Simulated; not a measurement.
FeSb: equation of state with PBE

FeSb:

```
Sb Fe
1.0
     4.06000    0.00000    0.00000
    -2.03000    3.51606    0.00000
     0.00000    0.00000    5.13000
Sb Fe
2 2
Direct
  0.66667 0.33333 0.75000
  0.33333 0.66667 0.25000
  0.00000 0.00000 0.50000
  0.00000 0.00000 0.00000
```

* Program: an electronic-structure code
* Task: equation of state
* Functional: PBE
* Potentials or basis: built-in PAW
* Cutoff: 420 eV
* Density cutoff: 1680 eV
* k mesh: 8 × 8 × 5
* Occupations: fermi-dirac, width 0.05 eV
* Spin: collinear spin, ferromagnetic start
* Starting moments: [0.0, 0.0, 3.0, 3.0] μB

```
Equilibrium volume                        : 17.47 Å³/atom (rough: see the caveat)
Bulk modulus at fixed shape and positions : 104 GPa (rough)
```

Energy against volume, from the lowest point:
| volume (Å³/atom) | energy (meV/atom) |
| --- | --- |
| 17.209 | 1.25 |
| 17.576 | 0.00 |
| 17.942 | 3.80 |
| 18.308 | 11.29 |
| 18.674 | 21.69 |
| 19.040 | 34.83 |
| 19.406 | 49.77 |

All runs of the series together: 67 s on 2 threads of Arm Neoverse V1 (shared host).

Caveat: the fit is doubtful: noisy points or a state that changes with volume; the cell was scaled at fixed shape and fractional positions, which overstates the stiffness of a crystal with free parameters, most of all of layers and chains. Spin-orbit coupling is left out, which matters for the levels of Sb.
